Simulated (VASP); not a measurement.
# HgTe (Fm-3m) in VASP: a series of runs

Runs on HgTe. Level: PBEsol. Tasks: single point.

Program: VASP 6.6.1. These are calculated values, not measurements. Logs are shortened: lines on timing, memory, paths and dates and some standing lists are left out, and cuts for length are marked.

## Step 1: The undisturbed crystal

The structure is cubic, space group Fm-3m (No. 225). The conventional cell has a = 6.154 Å, b = 6.154 Å, c = 6.154 Å, α = 90.00°, β = 90.00°, γ = 90.00°. Around Hg (site symmetry m-3m) lie 6 Te at 3.08 Å. Te (site symmetry m-3m) has 6 Hg at 3.08 Å as nearest neighbours.

Measurements of this composition are mostly on another form, of space group No. 216.

## Step 2: Single point, PBEsol (one atom moved)

INCAR reads:

```
  PREC = Accurate
  ENCUT = 520
  EDIFF = 1E-6
  ISMEAR = 0
  SIGMA = 0.1
  LREAL = F
  LASPH = T
  NELM = 100
  ALGO = Normal
  ISIF = 2
  LWAVE = F
  LCHARG = F
  GGA = PS
  NBANDS = 16
```

KPOINTS reads:

```
Automatic mesh
0
Gamma
  10 10 10
```

POSCAR reads:

```
HgTe
1.0
    0.0000000000      3.0771170000      3.0771170000
    3.0771170000      0.0000000000      3.0771170000
    3.0771170000      3.0771170000      0.0000000000
Hg Te
1 1
Direct
   -0.0243734639      0.0243734639      0.0243734639
    0.5000000000      0.5000000000      0.5000000000
```

Potentials or basis: VASP PAW PBE potentials, release 64 (Hg, Te).

Run with:

```
cat potpaw_PBE.64/Hg/POTCAR potpaw_PBE.64/Te/POTCAR > POTCAR
mpirun -np 1 vasp_std > vasp.out
```

OUTCAR:

```text
PREC = Accurate
   ENCUT = 520
   EDIFF = 1E-6
   ISMEAR = 0
   LREAL = F
   LASPH = T
   NELM = 100
   ISIF = 2
   GGA = PS

 ion  position               nearest neighbor table
   1  0.976  0.024  0.024-   2 2.93   2 3.08   2 3.08   2 3.08   2 3.08   2 3.23
   2  0.500  0.500  0.500-   1 2.93   1 3.08   1 3.08   1 3.08   1 3.08   1 3.23

  LATTYP: Found a face centered cubic cell.
 ALAT       =     6.1542340000

  Lattice vectors:

 A1 = (   0.0000000000,   3.0771170000,   3.0771170000)
 A2 = (   3.0771170000,   0.0000000000,   3.0771170000)
 A3 = (   3.0771170000,   3.0771170000,   0.0000000000)

Analysis of symmetry for initial positions (statically):
=====================================================================
 Subroutine PRICEL returns:
 Original cell was already a primitive cell.

 Routine SETGRP: Setting up the symmetry group for a
 face centered cubic supercell.

 Subroutine GETGRP returns: Found  8 space group operations
 (whereof  8 operations were pure point group operations)
 out of a pool of 48 trial point group operations.

The static configuration has the point symmetry C_4v.

Analysis of symmetry for dynamics (positions and initial velocities):
=====================================================================
 Subroutine PRICEL returns:
 Original cell was already a primitive cell.

 Routine SETGRP: Setting up the symmetry group for a
 face centered cubic supercell.

 Subroutine GETGRP returns: Found  8 space group operations
 (whereof  8 operations were pure point group operations)
 out of a pool of 48 trial point group operations.

The dynamic configuration has the point symmetry C_4v.

 Subroutine INISYM returns: Found  8 space group operations
 (whereof  8 operations are pure point group operations),
 and found     1 'primitive' translations

----------------------------------------------------------------------------------------

                                     Primitive cell

  volume of cell :      58.2723

  direct lattice vectors                    reciprocal lattice vectors
     0.000000000  3.077117000  3.077117000    -0.162489759  0.162489759  0.162489759
     3.077117000  0.000000000  3.077117000     0.162489759 -0.162489759  0.162489759
     3.077117000  3.077117000  0.000000000     0.162489759  0.162489759 -0.162489759

  length of vectors
     4.351700594  4.351700594  4.351700594     0.281440518  0.281440518  0.281440518

  position of ions in fractional coordinates (direct lattice)
     0.975626536  0.024373464  0.024373464
     0.500000000  0.500000000  0.500000000

  ion indices of the primitive-cell ions
   primitive index   ion index
                 1           1
                 2           2

----------------------------------------------------------------------------------------

 KPOINTS: Automatic mesh

Automatic generation of k-mesh.
 Grid dimensions read from file:
 generate k-points for:   10   10   10

 Generating k-lattice:

  Cartesian coordinates                     Fractional coordinates (reciprocal lattice)
    -0.016248976  0.016248976  0.016248976     0.100000000  0.000000000  0.000000000
     0.016248976 -0.016248976  0.016248976     0.000000000  0.100000000  0.000000000
     0.016248976  0.016248976 -0.016248976     0.000000000  0.000000000  0.100000000

  Length of vectors
     0.028144052  0.028144052  0.028144052

  Shift w.r.t. Gamma in fractional coordinates (k-lattice)
     0.000000000  0.000000000  0.000000000

 Subroutine IBZKPT returns following result:
 ===========================================

 Found    102 irreducible k-points:

 Following reciprocal coordinates:
            Coordinates               Weight
  0.000000  0.000000  0.000000      1.000000
  0.100000  0.000000  0.000000      8.000000
  0.200000  0.000000  0.000000      8.000000
  0.300000  0.000000  0.000000      8.000000
  0.400000  0.000000  0.000000      8.000000
  0.500000  0.000000  0.000000      4.000000
[... 16 lines left out ...]
 -0.100000  0.100000  0.000000      8.000000
  0.000000 -0.100000  0.100000      4.000000
 [... further k-points ...]
   k-points           NKPTS =    102   k-points in BZ     NKDIM =    102   number of bands    NBANDS=     16
   number of dos      NEDOS =    301   number of ions     NIONS =      2
   total plane-waves  NPLWV =  32768
   dimension x,y,z NGX =    32 NGY =   32 NGZ =   32
   dimension x,y,z NGXF=    64 NGYF=   64 NGZF=   64
   ions per type =               1   1
   NGX,Y,Z   is equivalent  to a cutoff of  12.22, 12.22, 12.22 a.u.
   NGXF,Y,Z  is equivalent  to a cutoff of  24.45, 24.45, 24.45 a.u.
 SYSTEM =  unknown system
   PREC   = accura    normal or accurate (medium, high low for compatibility)
   ISTART =      0    job   : 0-new  1-cont  2-samecut
   ICHARG =      2    charge: 1-file 2-atom 10-const
   ISPIN  =      1    spin polarized calculation?
   LNONCOLLINEAR =      F non collinear calculations
   LSORBIT =      F    spin-orbit coupling
   LASPH  =      T    aspherical Exc in radial PAW
   ENCUT  =  520.0 eV  38.22 Ry    6.18 a.u.   8.09  8.09  8.09*2*pi/ulx,y,z
   NELM   =    100;   NELMIN=  2; NELMDL= -5     # of ELM steps
   EDIFF  = 0.1E-05   stopping-criterion for ELM
   LREAL  =      F    real-space projection
   EDIFFG = 0.1E-04   stopping-criterion for IOM
   NSW    =      0    number of steps for IOM
   IBRION =     -1    ionic relax: 0-MD 1-quasi-New 2-CG
   NFREE  =      0    steps in history (QN), initial steepest desc. (CG)
   ISIF   =      2    stress and relaxation
   ISYM   =      2    0-nonsym 1-usesym 2-fastsym
   POTIM  = 0.5000    time-step for ionic-motion
   TEBEG  =    0.0;   TEEND  =   0.0 temperature during run
   PSTRESS=    0.0 pullay stress
   NELECT =      18.0000    total number of electrons
   NUPDOWN=      -1.0000    fix difference up-down
   EMIN   =  10.00;   EMAX   =-10.00  energy-range for DOS
   EFERMI =   0.00;   METHOD = LEGACY
   ISMEAR =     0;   SIGMA  =   0.10  broadening in eV -4-tet -1-fermi 0-gaus
   EFERMI_NEDOS =   21; number of points for ismear=-14 and -15
   IALGO  =     38    algorithm
   IMIX   =      4    mixing-type and parameters
     AMIX     =   0.40;   BMIX     =  1.00
     AMIX_MAG =   1.60;   BMIX_MAG =  1.00
  volume/ion in A,a.u.               =      29.14       196.62
  Fermi-wavevector in a.u.,A,eV,Ry     =   1.106653  2.091272 16.662809  1.224682
  Thomas-Fermi vector in A             =   2.243157
   LORBIT       =      0    0 simple, 1 ext, 2 COOP (PROOUT), +10 PAW based schemes
   GGA     = PS    functional components
   LHFCALC =     F    Hartree Fock is set to
   AEXX    =    0.0000 exact exchange contribution
   IVDW    =     0    specifies the selected vdW correction
   LEPSILON=     F    determine dielectric tensor
   LRPA    =     F    only Hartree local field effects (RPA)
 non-spin polarized calculation
 Gauss-broadening in eV      SIGMA  =   0.10
  energy-cutoff  :      520.00
  volume of cell :       58.27
 maximum number of plane-waves:      1596
   NGX = 17   NGY = 17   NGZ = 17

 number of electron      18.0000002 magnetization

 Free energy of the ion-electron system (eV)
  ---------------------------------------------------
  ext. energy  EPLUGINS =         0.00000000
  ---------------------------------------------------
  free energy    TOTEN  =        -4.15991704 eV

  energy without entropy =       -4.15674688  energy(sigma->0) =       -4.15833196

 E-fermi :   3.8897     XC(G=0):  -9.9161

 val. band max:        3.8286168644   @ k =   0.3000   0.0000   0.0000
 cond. band min:       3.9734271530   @ k =  -0.3000   0.2000   0.0000
 fundamental gap:      0.1448102885
 Fermi energy:         3.8896731414

 k-point     1 :       0.0000    0.0000    0.0000
  band No.  band energies     occupation
      1      -7.9574      2.00000
      2      -2.6787      2.00000
      3      -2.6296      2.00000
      4      -2.5929      2.00000
      5      -2.5929      2.00000
      6      -2.5711      2.00000
[... 8 lines left out ...]
     15      11.9551      0.00000
     16      11.9551      0.00000

 k-point     2 :       0.1000    0.0000    0.0000
  band No.  band energies     occupation
      1      -7.8752      2.00000
      2      -2.7096      2.00000
      3      -2.6619      2.00000
      4      -2.5968      2.00000
      5      -2.5781      2.00000
      6      -2.5634      2.00000
[... 8 lines left out ...]
     15      11.9592      0.00000
     16      11.9677      0.00000

 k-point     3 :       0.2000    0.0000    0.0000
  band No.  band energies     occupation
      1      -7.6419      2.00000
      2      -2.7918      2.00000
      3      -2.7453      2.00000
      4      -2.6287      2.00000
      5      -2.5372      2.00000
      6      -2.5285      2.00000
[... 8 lines left out ...]
     15      12.3677      0.00000
     16      12.3841      0.00000

 k-point     4 :       0.3000    0.0000    0.0000
  band No.  band energies     occupation
      1      -7.3048      2.00000
      2      -2.8912      2.00000
      3      -2.8440      2.00000
      4      -2.7174      2.00000
      5      -2.4855      2.00000
      6      -2.4791      2.00000
[... 8 lines left out ...]
     15      13.1276      0.00000
     16      13.1442      0.00000
[... 324 lines left out ...]
 k-point    22 :       0.0000   -0.2000    0.1000
  band No.  band energies     occupation
      1      -7.4834      2.00000
      2      -2.8239      2.00000
      3      -2.8166      2.00000
      4      -2.6295      2.00000
      5      -2.5298      2.00000
      6      -2.4879      2.00000
[... 8 lines left out ...]
     15      12.2272      0.00000
     16      13.6277      0.00000

 k-point    23 :      -0.1000    0.1000    0.0000
  band No.  band energies     occupation
      1      -7.7443      2.00000
      2      -2.7759      2.00000
      3      -2.6922      2.00000
      4      -2.6077      2.00000
      5      -2.5543      2.00000
      6      -2.5453      2.00000
[... 8 lines left out ...]
     15      12.3560      0.00000
     16      12.6812      0.00000

 k-point    24 :       0.0000   -0.1000    0.1000
  band No.  band energies     occupation
      1      -7.7453      2.00000
      2      -2.7348      2.00000
      3      -2.7323      2.00000
      4      -2.6032      2.00000
      5      -2.5650      2.00000
      6      -2.5355      2.00000
[... 8 lines left out ...]
     15      12.1981      0.00000
     16      12.6996      0.00000

 [... further k-points ...]
[... 5 lines left out ...]
  --------------------------------------------------------------------------------------
  -------------------------------------------------------------------------------------
  Total       -0.9079008     -1.2909311     -1.2909311     -0.0000000     -0.0000000     -0.0000000
  in kB      -24.9624366    -35.4937292    -35.4937292     -0.0000000     -0.0000000     -0.0000000
  external PRESSURE =     -31.9832983 kB  Pullay stress =       0.0000000 kB

 VOLUME and BASIS-vectors are now :
 -----------------------------------------------------------------------------
  energy-cutoff  :      520.00
  volume of cell :       58.27
      direct lattice vectors                 reciprocal lattice vectors
     0.000000000  3.077117000  3.077117000    -0.162489759  0.162489759  0.162489759
     3.077117000  0.000000000  3.077117000     0.162489759 -0.162489759  0.162489759
     3.077117000  3.077117000  0.000000000     0.162489759  0.162489759 -0.162489759

 POSITION                                       TOTAL-FORCE (eV/Angst)
 -----------------------------------------------------------------------------------
      0.15000      3.07712      3.07712        -0.246811      0.000000      0.000000
      3.07712      3.07712      3.07712         0.246811      0.000000      0.000000
 -----------------------------------------------------------------------------------
    total drift:                               -0.000120     -0.000000     -0.000000

  FREE ENERGIE OF THE ION-ELECTRON SYSTEM (eV)
  ---------------------------------------------------
  free  energy   TOTEN  =        -4.1599170406 eV

  energy  without entropy=       -4.1567468780  energy(sigma->0) =       -4.15833196
```

It took 36 s on 1 thread of AMD EPYC 9R45 (Zen 5), shared host; peak memory 0.21 GiB.

Results:

* Free energy: -4.1599 eV
* Pressure: -3.2 GPa
* Largest force: 0.247 eV/Å
* Band gap on the k mesh: none (metal or under the smearing width)

Forces in eV/Å, atoms in the order of the input:
```
Hg  -0.247  0.000  0.000
Te   0.247  0.000  0.000
```

Stress tensor (GPa, compression positive):
```
-2.50  0.00  0.00
 0.00 -3.55  0.00
 0.00  0.00 -3.55
```

Levels at points of the mesh, in eV from the Fermi level:
```
           k point  band 7  band 8  band 9  band 10  band 11  band 12
(0.00, 0.00, 0.00)   -1.09   -0.59   -0.59    -0.56     7.26     7.26
(0.50, 0.00, 0.00)   -5.35    0.24    0.28     2.62     3.60     4.02
(0.50, 0.50, 0.00)   -4.07   -2.79   -2.09    -2.00     4.78     9.06
(0.00, 0.50, 0.50)   -4.22   -2.54   -2.13    -2.13     4.85     9.03
```

Caveat: the PAW data sets were made with another functional, which shifts forces and pressure a little. Spin-orbit coupling is left out, which matters for the levels of Hg, Te.

## Step 3: Single point, PBEsol (all atoms moved at random, cell strained at random)

INCAR reads:

```
SYSTEM = HgTe
ALGO = Fast
EDIFF = 1E-6
ENCUT = 520
GGA = PS
ISIF = 2
ISMEAR = 0
LASPH = .TRUE.
LCHARG = .FALSE.
LREAL = .FALSE.
LWAVE = .FALSE.
NBANDS = 16
NELM = 100
PREC = Accurate
SIGMA = 0.1
```

KPOINTS reads:

```
k-points
0
G
  10 10 10
  0 0 0
```

POSCAR reads:

```
HgTe
1.0
   -0.0130162049      3.0649316167      3.0238521047
    2.9912654357      0.0094159780      3.0014199218
    2.9924655113      3.0436995094      0.0082159024
Hg Te
1 1
Direct
    0.0043043537     -0.0026339590      0.0050030597
    0.4956956463      0.5026339590      0.4949969403
```

Potentials or basis: VASP PAW PBE potentials, release 64 (Hg, Te).

Run with:

```
cat potpaw_PBE.64/Hg/POTCAR potpaw_PBE.64/Te/POTCAR > POTCAR
mpirun -np 1 vasp_std > vasp.out
```

Run time: 2.9 min. Hardware: 1 thread of AMD EPYC 9R45 (Zen 5), shared host; peak memory 0.52 GiB.

The run converged. Its results:

| Property | Result |
| --- | --- |
| Free energy | -4.2171 eV |
| Pressure | -0.8 GPa |
| Largest force | 0.110 eV/Å |
| Band gap on the k mesh | none (metal or under the smearing width) |

Forces in eV/Å, atoms in the order of the input:
```
Hg  -0.035 -0.102 -0.025
Te   0.035  0.102  0.025
```

Stress tensor (GPa, compression positive):
```
-0.27  0.06  0.08
 0.06 -1.46 -0.18
 0.08 -0.18 -0.56
```

Levels at points of the mesh, in eV from the Fermi level:
```csv
k point,band 6,band 7,band 8,band 9,band 10,band 11,band 12,band 13
"(0.00, 0.00, 0.00)",-6.68,-0.86,-0.78,-0.72,-0.62,7.52,7.57,7.62
"(0.50, 0.00, 0.00)",-6.51,-5.64,0.31,0.41,2.59,3.91,3.94,4.02
"(0.00, 0.50, 0.00)",-6.50,-5.59,0.27,0.38,2.51,3.81,3.83,3.96
"(0.50, 0.50, 0.00)",-5.79,-4.47,-2.83,-2.46,-2.27,4.73,9.07,9.55
"(0.00, 0.00, 0.50)",-6.50,-5.59,0.26,0.39,2.51,3.80,3.84,3.98
"(0.50, 0.00, 0.50)",-5.82,-4.48,-2.71,-2.36,-2.30,4.81,9.30,9.41
"(0.00, 0.50, 0.50)",-5.78,-4.48,-2.86,-2.47,-2.29,4.71,9.11,9.49
"(0.50, 0.50, 0.50)",-6.50,-5.61,0.29,0.40,2.54,3.86,3.88,3.96
```

Caveat: the PAW data sets were made with another functional, which shifts forces and pressure a little.
